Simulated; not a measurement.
# GeSe (Fm-3m): single point with PBE0

Aim: the single point of GeSe with PBE0.

Everything below comes from runs of the program. Logs are shortened: lines on timing, memory, paths and dates and some standing lists are left out, and cuts for length are marked.

**1. The structure**

Symmetry: Fm-3m, No. 225, cubic system. Conventional cell: a = 5.617 Å, b = 5.617 Å, c = 5.617 Å, α = 90.00°, β = 90.00°, γ = 90.00°. Se (site symmetry m-3m) has 6 Ge at 2.81 Å as nearest neighbours. Around Ge (site symmetry m-3m) lie 6 Se at 2.81 Å.

Measurements of this composition are mostly on another form, of space group No. 62.

**2. Single point, PBE0**

File input:

```
crystal:
  lattice:
    - [0.0, 2.8084536552, 2.8084536552]
    - [2.8084536552, 0.0, 2.8084536552]
    - [2.8084536552, 2.8084536552, 0.0]
  atoms:
    - { symbol: Se, position: [0.5, 0.5, 0.5] }
    - { symbol: Ge, position: [0.0, 0.0, 0.0] }
hamiltonian:
  xc: pbe0
  pseudopotentials: { kind: paw }
kpoints:
  mp_grid: { grid: [6, 6, 6] }
scf:
  occupations: { method: fermi_dirac, width: 0.05 }
output:
  forces: true
  stress: true
  eigenvalues: true
```

Potentials or basis: built-in PAW.

What it wrote:

```text
Warning: output.stress: scf.convergence.dr2_threshold = 1e-7 eV (the SCF's general default) is looser than the 2e-10 eV advised for a printed stress (1e-10 eV for each atom of the cell: 2). What an SCF threshold leaves in a stress goes as its square root, and in the free energy as the threshold itself, and one threshold admits the most on a small cell: of the crystals measured, under no hybrid functional and no lock of the moments, on runs that ended without the residual-converged pass, on stresses that held no estimate of that error, the worst erred by over 100 MPa in a component at 1e-7 eV an atom and by under 5 at 1e-10. Set scf.convergence.dr2_threshold to 2e-10 eV or tighter. The threshold is an SCF's pass mark: one that does not reach it within its budget of iterations ends unconverged, or closes short of it on a stop that the run arms, and scf.convergence.dr2_threshold's page says what that costs each kind of run
Warning: output.stress: scf.exx.energy_threshold = 1e-6 eV is looser than the 2e-8 eV advised for a stress under a hybrid functional (1e-8 eV for each atom of the cell: 2). Every SCF of the exchange loop can meet its threshold on dr2 while the loop round them stops early: no threshold on dr2 bounds what that leaves in the stress. Set scf.exx.energy_threshold to 2e-8 eV or tighter. The threshold is the loop's pass mark: a loop that does not reach it within its budget of cycles ends unconverged, and scf.exx.energy_threshold's page has the law
GPUs: using 1 of 1 available (devices: 1).
Engine: dft, x86_64-unknown-linux-gnu
Pseudopotentials: kind: paw
Pseudopotential: Se, paw, valence charge 16, recommended cutoff 420 eV (normal), Se.paw
Pseudopotential: Ge, paw, valence charge 14, recommended cutoff 420 eV (normal), Ge.paw
Functional definition: PBE0
  parameter a = 0.25
  parameter kappa = 0.804
  parameter beta = 0.06672455060314922
  exchange = (1 - a)*pbe_x(kappa = kappa, mu = beta*pi^2/3) + a*exact_x
  correlation = pbe_c(beta = beta)
device memory: the entry about to start is reckoned to put 0.5 GiB on a device that reports 74.2 GiB free (of which the cap on the GPU budget leaves the run 18.0 GiB)
GPU FFT provider: cuFFT
GPU libraries: cuBLAS 13.8.2, cuFFT 12.4.0, cuSOLVER 12.3.4
Crystal: 2 atoms, lattice volume = 44.303 Å³
Basis set: ecut = 420 eV, 893 PW (Γ), exchange–correlation on 54×54×54 points (8 copies of the dense FFT grid, shifted against one another)
Bands: 19, of which v1, the nominal top of the filled ones, is band 15 counted from 1 (14 counted from 0)
Symmetry: 48 space group operations
Space group: Fm-3m (ITA 225), of the structure as read, at distance tolerance 3.5e-5 Å
k-points: 16 of 216
Non-local potential: Se, projectors of the file, l = 0: 2, l = 1: 2, l = 2: 3, l = 3: 1
Non-local potential: Ge, projectors of the file, l = 0: 2, l = 1: 2, l = 2: 3, l = 3: 1
PAW form: soft (Blöchl's): semilocal exchange-correlation on the pseudo side does not see the compensation charge
PAW frozen core: Se, regenerated for the run's functional, and the local potential with it (the file was generated under x = pbe(κ = 0.804, μ = 0.2195149727645171), c = pbe(β = 0.06672455060314922))
PAW frozen core: Ge, regenerated for the run's functional, and the local potential with it (the file was generated under x = pbe(κ = 0.804, μ = 0.2195149727645171), c = pbe(β = 0.06672455060314922))
PAW one-centre angular grid: Se, 590 points (default); XC on 64 Gauss nodes
PAW one-centre angular grid: Ge, 590 points (default); XC on 64 Gauss nodes
Initial density: superposition of atomic densities (neutral atoms: chi_scale 0, normalization atom), corrected by the library's trained network
Initial wavefunctions: pseudopotential atomic-orbital guess
GPU buffer pool allocated for 19683 grid points (all kernels)
GPU transforms: local potential and band sums: pruned to the plane-wave sphere, on 25×27×27
Functional: x = pbe(κ = 0.804, μ = 0.2195149727645171), c = pbe(β = 0.06672455060314922), warm-up for x = 0.75 pbe(κ = 0.804, μ = 0.2195149727645171) + 0.25 exact, c = pbe(β = 0.06672455060314922)
SCF iter   1: F=—  HF=-9764.491464 eV  |F-HF|=—  |Δ(HF+E_count)|=         —  Δρ=1.52e-3  dr2=1.42e-3  ethr=1.77e-3  ⟨swp⟩=7.2  Hψ=1148  notcnv=0
preconditioner: auto → none  [insulator: Δε(μ)=0.132 eV  Ē_g=10.147 eV  σ=0.050 eV  W_gap=0.58  n_scr=14 (ndim 8)  ℏωp=17.6 eV  f_vac=0.007  D(μ)=0.25/eV (n_scr^D=0)]
SCF iter   2: F=—  HF=-9764.491482 eV  |F-HF|=—  |Δ(HF+E_count)|=   1.76e-5  Δρ=7.76e-4  dr2=3.79e-4  ethr=4.73e-6  ⟨swp⟩=3.6  Hψ=713  notcnv=0
iter 3 solved again at ethr=3.69e-8 eV; its pass at ethr=1.26e-6 eV (dr2=1.11e-5 eV) is discarded
SCF iter   3: F=—  HF=-9764.491488 eV  |F-HF|=—  |Δ(HF+E_count)|=   5.55e-6  Δρ=1.68e-4  dr2=1.14e-5  ethr=3.69e-8  ⟨swp⟩=4.0  Hψ=1351  notcnv=0
SCF iter   4: F=—  HF=-9764.491480 eV  |F-HF|=—  |Δ(HF+E_count)|=   7.85e-6  Δρ=4.66e-5  dr2=4.59e-7  ethr=3.69e-8  ⟨swp⟩=3.3  Hψ=791  notcnv=0
SCF iter   5: F=—  HF=-9764.491481 eV  |F-HF|=—  |Δ(HF+E_count)|=   8.60e-7  Δρ=9.22e-6  dr2=3.65e-8  ethr=1.53e-9  ⟨swp⟩=3.0  Hψ=786  notcnv=0
SCF iter   6: F=—  HF=-9764.491481 eV  |F-HF|=—  |Δ(HF+E_count)|=   5.09e-8  Δρ=4.55e-6  dr2=4.08e-9  ethr=1.22e-10  ⟨swp⟩=3.1  Hψ=787  notcnv=0
SCF iter   7: F=-9764.491481 eV  HF=-9764.491481 eV  |F-HF|=6.44e-10  |Δ(HF+E_count)|=   6.62e-9  Δρ=4.97e-7  dr2=1.03e-10  ethr=1.36e-11  ⟨swp⟩=3.9  Hψ=734  notcnv=0
SCF 1 converged in 7 iterations: F = -9764.491481 eV  dr2 = 1.03e-10
device memory: the entry about to start is reckoned to put 1.1 GiB on a device that reports 74.0 GiB free (of which the cap on the GPU budget leaves the run 18.0 GiB)
GPU FFT provider: cuFFT
GPU libraries: cuBLAS 13.8.2, cuFFT 12.4.0, cuSOLVER 12.3.4
Initial density: handed on by an earlier stage of this run
Initial wavefunctions: those handed on with the density
GPU buffer pool allocated for 19683 grid points (all kernels)
[... 32 lines left out ...]
hybrid outer 2: dexx = +3.065e-3 eV, tail = 9.78e-3 eV, Δε = 3.41e-2 eV (about 6.36e-2 eV left of the loop's levels)
GPU FFT provider: cuFFT
GPU libraries: cuBLAS 13.8.2, cuFFT 12.4.0, cuSOLVER 12.3.4
GPU buffer pool allocated for 19683 grid points (all kernels)
GPU transforms: local potential and band sums: pruned to the plane-wave sphere, on 25×27×27
Exchange kernel: α = 0.2500, full range, Wigner–Seitz truncation, v(0) = 15625.5684 eV·Å³, q-mesh 6×6×6, nearest image of the exchange supercell L = 23.83 Å, pair-density grid 15×15×15, without the augmentation charges, whose exchange is taken in its separable form by FFT convolution over the k-point mesh (sized by the pseudopotential files, 24×24×24 at the most), smooth part of the exact exchange by density-matrix convolution in up to 3.13 GiB of GPU memory as planned if the GPU has room (build and FFT work areas not counted)
Frozen-core exchange: fock
SCF iter   1: F=—  HF=-9766.543577 eV  |F-HF|=—  |Δ(HF+E_count)|=         —  Δρ=4.57e-4  dr2=2.93e-4  ethr=1.56e-4  ⟨swp⟩=2.0  Hψ=608  notcnv=0
preconditioner: auto → none  [insulator: Δε(μ)=0.461 eV  Ē_g=12.181 eV  σ=0.050 eV  W_gap=0.98  n_scr=14 (ndim 8)  ℏωp=17.6 eV  f_vac=0.007  D(μ)=0.01/eV (n_scr^D=0)]
SCF iter   2: F=-9766.543540 eV  HF=-9766.543540 eV  |F-HF|=2.85e-7  |Δ(HF+E_count)|=   3.69e-5  Δρ=7.16e-5  dr2=1.49e-4  ethr=4.25e-7  ⟨swp⟩=3.1  Hψ=607  notcnv=0
SCF 4 stopped early in 2 iterations: F = -9766.543540 eV  dr2 = 1.49e-4
hybrid outer 3: dexx = +1.022e-3 eV, tail = 1.91e-3 eV, Δε = 1.78e-1 eV (about 7.79e-2 eV left of the loop's levels)
GPU FFT provider: cuFFT
GPU libraries: cuBLAS 13.8.2, cuFFT 12.4.0, cuSOLVER 12.3.4
GPU buffer pool allocated for 19683 grid points (all kernels)
GPU transforms: local potential and band sums: pruned to the plane-wave sphere, on 25×27×27
Exchange kernel: α = 0.2500, full range, Wigner–Seitz truncation, v(0) = 15625.5684 eV·Å³, q-mesh 6×6×6, nearest image of the exchange supercell L = 23.83 Å, pair-density grid 15×15×15, without the augmentation charges, whose exchange is taken in its separable form by FFT convolution over the k-point mesh (sized by the pseudopotential files, 24×24×24 at the most), smooth part of the exact exchange by density-matrix convolution in up to 3.13 GiB of GPU memory as planned if the GPU has room (build and FFT work areas not counted)
Frozen-core exchange: fock
SCF iter   1: F=—  HF=-9766.544568 eV  |F-HF|=—  |Δ(HF+E_count)|=         —  Δρ=1.61e-4  dr2=2.50e-5  ethr=4.98e-6  ⟨swp⟩=2.1  Hψ=609  notcnv=0
preconditioner: auto → none  [insulator: Δε(μ)=0.667 eV  Ē_g=12.182 eV  σ=0.050 eV  W_gap=1.00  n_scr=14 (ndim 8)  ℏωp=17.6 eV  f_vac=0.007  D(μ)=0.00/eV (n_scr^D=0)]
SCF iter   2: F=—  HF=-9766.544563 eV  |F-HF|=—  |Δ(HF+E_count)|=   5.34e-6  Δρ=1.72e-5  dr2=6.27e-6  ethr=5.84e-8  ⟨swp⟩=3.1  Hψ=617  notcnv=0
SCF iter   3: F=—  HF=-9766.544662 eV  |F-HF|=—  |Δ(HF+E_count)|=   9.95e-5  Δρ=2.66e-5  dr2=5.75e-7  ethr=2.20e-10  ⟨swp⟩=4.2  Hψ=1121  notcnv=0
SCF iter   4: F=—  HF=-9766.544662 eV  |F-HF|=—  |Δ(HF+E_count)|=   7.53e-8  Δρ=5.11e-6  dr2=2.34e-7  ethr=2.20e-10  ⟨swp⟩=3.0  Hψ=624  notcnv=0
SCF iter   5: F=—  HF=-9766.544663 eV  |F-HF|=—  |Δ(HF+E_count)|=   9.87e-7  Δρ=9.13e-6  dr2=6.97e-8  ethr=1.35e-11  ⟨swp⟩=4.5  Hψ=905  notcnv=0
SCF iter   6: F=—  HF=-9766.544663 eV  |F-HF|=—  |Δ(HF+E_count)|=   1.56e-8  Δρ=2.33e-7  dr2=1.34e-8  ethr=1.35e-11  ⟨swp⟩=3.9  Hψ=664  notcnv=0
Mixer restart at iter 6: flushing history
SCF iter   7: F=-9766.544663 eV  HF=-9766.544663 eV  |F-HF|=2.44e-9  |Δ(HF+E_count)|=   5.32e-8  Δρ=2.32e-6  dr2=4.65e-9  ethr=1.00e-12  ⟨swp⟩=4.4  Hψ=909  notcnv=0
SCF 5 converged in 7 iterations: F = -9766.544663 eV  dr2 = 4.65e-9
  Residual-converged pass: ⟨swp⟩=2.0  Hψ=361  notcnv=0  max |occ|·‖R‖ = 2.3e-6 eV (tolerance 2.4e-6 eV)  dr2=4.65e-9  dr2_onsite=1.50e-10  max |Δocc| = 1.6e-15
hybrid outer 4: dexx = +1.987e-5 eV, tail = 4.41e-6 eV, Δε = 1.12e-1 eV (about 2.87e-2 eV left of the loop's levels)
GPU FFT provider: cuFFT
GPU libraries: cuBLAS 13.8.2, cuFFT 12.4.0, cuSOLVER 12.3.4
GPU buffer pool allocated for 19683 grid points (all kernels)
GPU transforms: local potential and band sums: pruned to the plane-wave sphere, on 25×27×27
Exchange kernel: α = 0.2500, full range, Wigner–Seitz truncation, v(0) = 15625.5684 eV·Å³, q-mesh 6×6×6, nearest image of the exchange supercell L = 23.83 Å, pair-density grid 15×15×15, without the augmentation charges, whose exchange is taken in its separable form by FFT convolution over the k-point mesh (sized by the pseudopotential files, 24×24×24 at the most), smooth part of the exact exchange by density-matrix convolution in up to 3.13 GiB of GPU memory as planned if the GPU has room (build and FFT work areas not counted)
Frozen-core exchange: fock
SCF iter   1: F=—  HF=-9766.544663 eV  |F-HF|=—  |Δ(HF+E_count)|=         —  Δρ=3.52e-6  dr2=6.99e-9  ethr=1.24e-9  ⟨swp⟩=3.1  Hψ=637  notcnv=0
preconditioner: auto → none  [insulator: Δε(μ)=0.682 eV  Ē_g=12.181 eV  σ=0.050 eV  W_gap=1.00  n_scr=14 (ndim 8)  ℏωp=17.6 eV  f_vac=0.007  D(μ)=0.00/eV (n_scr^D=0)]
SCF iter   2: F=-9766.544663 eV  HF=-9766.544663 eV  |F-HF|=3.57e-10  |Δ(HF+E_count)|=  7.79e-10  Δρ=1.24e-6  dr2=4.40e-10  ethr=2.31e-11  ⟨swp⟩=4.0  Hψ=808  notcnv=0
SCF 6 converged in 2 iterations: F = -9766.544663 eV  dr2 = 4.40e-10
  Residual-converged pass: ⟨swp⟩=2.4  Hψ=476  notcnv=0  max |occ|·‖R‖ = 2.4e-6 eV (tolerance 2.4e-6 eV)  dr2=4.41e-10  dr2_onsite=5.39e-10  max |Δocc| = 3.1e-15
hybrid outer 5: dexx = +7.378e-10 eV, tail = 2.07e-9 eV, Δε = 2.40e-4 eV (about 1.54e-4 eV left of the loop's levels), ΔF = 9.40e-26 eV/Å (tail inf)
hybrid SCF converged: 5 outer / 25 inner (+7 warm-up), last move |dexx| = 7.38e-10 eV, tail = 2.07e-9 eV
Stability not checked: this state was not tested for a lower state beside it, because the functional holds exact exchange (a hybrid, or Hartree-Fock), whose exchange loop this test does not read (fock_operator; see scf.lower_state_search)
Free energy (F): -9766.544663 eV
Frozen-core exchange: fock
Harris-Foulkes:  -9766.544663 eV  (|F-HF|=3.57e-10)
Internal energy: -9766.544631 eV  (E = F + TS)
E sigma→0 (E₀):  -9766.544647 eV
Entropy (-TS):   -0.000032 eV (-0.016 meV/atom)
Fermi energy:    9.829542 eV
--- Per-component energies (eV) ---
  E_band       = -602.435821
  E_kinetic    = 225.692416
  E_local      = -4542.207420  (includes V_loc(G=0)·N_el)
  E_nonlocal   = -182.218973
  E_hartree    = 2120.642563
  E_xc         = -138.259744
  E_vxc        = -125.380422  (∫ρ·V_xc dr)
  E_exx        = -134.648327  (= α·E_x^exact, valence–valence)
  E_paw        = -3831.890557  (= ΣΔE_a)
  E_vpaw       = 49.690191  (= ΣTr[D̂ρ^β])
  E_aug_tail   = -0.000202  (compensation charges beyond the density's cutoff)
  E_ewald      = -3282.155575
  E_core_change = -1.498811  (= ΣΔE_core)
  E_smearing   = -0.000032  (= −TS)
  E_closure    = -0.000000  (closes the sum)
  Σ components = -9766.544663   (vs F -9766.544663, Δ=-1.82e-12)
--- Forces (eV/Å), atoms counted from 1 ---
  atom   1  Se     0.00000000    -0.00000000    -0.00000000
  atom   2  Ge    -0.00000000    -0.00000000     0.00000000
  max |Σ_I F_I| component: 8.62e-26 eV/Å
--- Stress (GPa, compression-positive) ---
        0.399288      -0.000000      -0.000000
       -0.000000       0.399288      -0.000000
       -0.000000      -0.000000       0.399288
  P = ⅓ Tr σ = 0.3993 GPa (3.993 kbar)
--- Band table (eV; the first three rows and the last of 16) ---
  k-point 0: bands = ["-42.9216", "-42.9216", "-42.9170", "-42.9170", "-42.9170", "-19.5020", "-19.5020", "-19.4913", "-19.4913", "-19.4913", "-7.4574", "3.2347", "6.4568", "6.4568", "6.4568", "14.7114", "14.7114", "14.7114", "16.4319"]
  k-point 1: bands = ["-42.9216", "-42.9216", "-42.9170", "-42.9170", "-42.9170", "-19.5027", "-19.5027", "-19.4910", "-19.4904", "-19.4904", "-7.1525", "1.7660", "6.4894", "6.4894", "7.4444", "13.2642", "13.2642", "13.3389", "16.5449"]
  k-point 2: bands = ["-42.9215", "-42.9215", "-42.9169", "-42.9169", "-42.9169", "-19.5042", "-19.5042", "-19.4906", "-19.4885", "-19.4885", "-6.3602", "-0.4336", "6.6328", "6.6328", "8.6053", "11.4390", "11.4798", "11.4798", "17.9282"]
  k-point 15: bands = ["-42.9216", "-42.9214", "-42.9169", "-42.9167", "-42.9166", "-19.5100", "-19.5013", "-19.4915", "-19.4872", "-19.4850", "-5.3197", "0.0252", "2.3314", "3.5271", "6.8162", "12.8735", "14.7255", "17.0042", "17.1115"]
```

Run time: 15 s. Hardware: 1 × NVIDIA H100 80GB HBM3 with 2 threads of AMD EPYC 7R13 (Zen 3), shared host; peak memory 2.4 GiB.

Results:

| Item | Value |
| --- | --- |
| Free energy | -9766.5447 eV |
| Pressure | 0.4 GPa |
| Band gap on the k mesh | 0.68 eV, direct |

Caveat: the PAW data sets come from PBE, with cores solved anew for the run's functional, which leaves a small shift of forces and pressure; the thresholds are loose for stress.
